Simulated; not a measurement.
Relaxed sheet of NiCl2:

```
CELL_PARAMETERS angstrom
3.45399 0.00000 0.00000
-1.72700 2.99125 0.00000
0.00000 0.00000 31.24103
ATOMIC_POSITIONS crystal
Cl 0.00000 0.00000 0.45789
Ni 0.66667 0.33333 0.50000
Cl 0.33333 0.66667 0.54211
```

Level of theory: DFT PBE+D3(BJ), scalar-relativistic, plane waves, PAW. Plane waves to 420 eV, a k mesh through Γ of 9×9×1 on the computed 3-atom cell and Gaussian smearing (0.02 eV); collinear spin from starting moments 0.23 1.62 0.23 μB. No periodic images along c.

Atoms relax at each strain; stress is positive in compression. Unstrained: gap 1.17 eV, thickness 2.631 Å.

(1) Which strain in the plane gives ΔE (meV/cell) = 7.3, σxx (N/m) = 0.30, σyy (N/m) = 1.14?

An odd mesh misses points on the zone edge, so a gap read on it can be too wide. The cell holds one magnetic atom, so it can only be ferromagnetic; an antiferromagnetic order may lie lower. An atom lies near a switch of its D3 coefficient C6 between reference coordination numbers, so the dispersion energy changes steeply there and can make or shift the minimum. Semilocal functionals without U can misjudge the magnetic state of such a slab.

## Answers

(1) Strain along y (x held) of -2 %. Stress that grows in proportion gives ΔE = ½σεA, with A = 10.33 Å² unstrained, so ε is about -2.0 %; positive stress means squeezing. The gap is then 1.12 eV.

Wall times with 3 atoms in the input, where recorded: PBE+D3(BJ) cell relaxation (2 runs), 81 s to 2.5 min each on 1 to 2 threads; PBE+D3(BJ) relaxation (3 runs), 2.2 to 2.5 min each on 2 threads. They ran on Arm Neoverse V1 (where recorded). The times give a sense of scale, and aren't a controlled comparison. Some hosts were shared, and the program was a development build.
